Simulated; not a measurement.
Response of LiBr to small distortions

```
Li Br
1.0
     0.00000    2.74450    2.74450
     2.74450    0.00000    2.74450
     2.74450    2.74450    0.00000
Li Br
1 1
Direct
  0.00000 0.00000 0.00000
  0.50000 0.50000 0.50000
```

Atoms are numbered in the order listed.

The cell is COD entry 1011363, as deposited and not checked against the literature; nothing was relaxed. It is an old determination, and later ones may differ.

Computed with DFT, PBE, all-electron PAW with datasets made for the crystal, scalar-relativistic.

Sampling and basis: a Γ-centred 8×8×8 k mesh, Fermi–Dirac smearing of 0.03 eV, cutoff 180 eV (chosen by the program for this cell), no spin polarisation.

The unchanged cell is at 0.31 GPa.

Semilocal functionals give too small gaps.

x, y and z are the Cartesian axes of the cell as listed; fractional coordinates follow a strain, and an engineering shear is twice the off-diagonal strain component.

Vzz stands for the principal value of largest size of the field-gradient tensor, whatever its axis.

With z strained by +1 % at fixed volume: energy change under 1 meV/atom; stress change (xx, yy, zz, yz, xz, xy) 0.14, 0.14, -0.25, 0.00, 0.00, 0.00 GPa, compression positive; Vzz in 10²¹ V/m²: Li1 0 → 0.01 (η = 0.00), Br2 0 → -0.19 (η = 0.00); gap on the k mesh 4.97 → 4.94 eV.

With this change (z strained by +2 % at fixed volume), what becomes of the energy and stress and field gradients and gap?

Energy change under 1 meV/atom; stress change (xx, yy, zz, yz, xz, xy) 0.30, 0.30, -0.46, 0.00, 0.00, 0.00 GPa, compression positive; Vzz in 10²¹ V/m²: Li1 0 → 0.02 (η = 0.00), Br2 0 → -0.37 (η = 0.00); gap on the k mesh 4.97 → 4.92 eV.

With atom 1 (Li) moved by (0.0462, 0.0462, 0.0462) Å: energy change under 1 meV/atom; stress change (xx, yy, zz, yz, xz, xy) 0.05, 0.05, 0.05, 0.00, 0.00, 0.00 GPa, compression positive; change of the force on Li1 (-0.024, -0.024, -0.024) eV/Å; Vzz in 10²¹ V/m²: Li1 0 → 0 (under 0.004), Br2 0 → -0.05 (η = 0.00); gap on the k mesh 4.97 → 4.96 eV.

What force constant does this one finite step give for Li1 along its displacement (all its periodic images move with it)?

k = −ΔF·u/|u|² = 0.52 eV/Å², so the force pulls the atom back.

Time and hardware: 4 timed runs behind this (inputs of 2 atoms) needed 3.2 to 5.9 s of wall time each, on one thread (processor not recorded). The program was a development build.
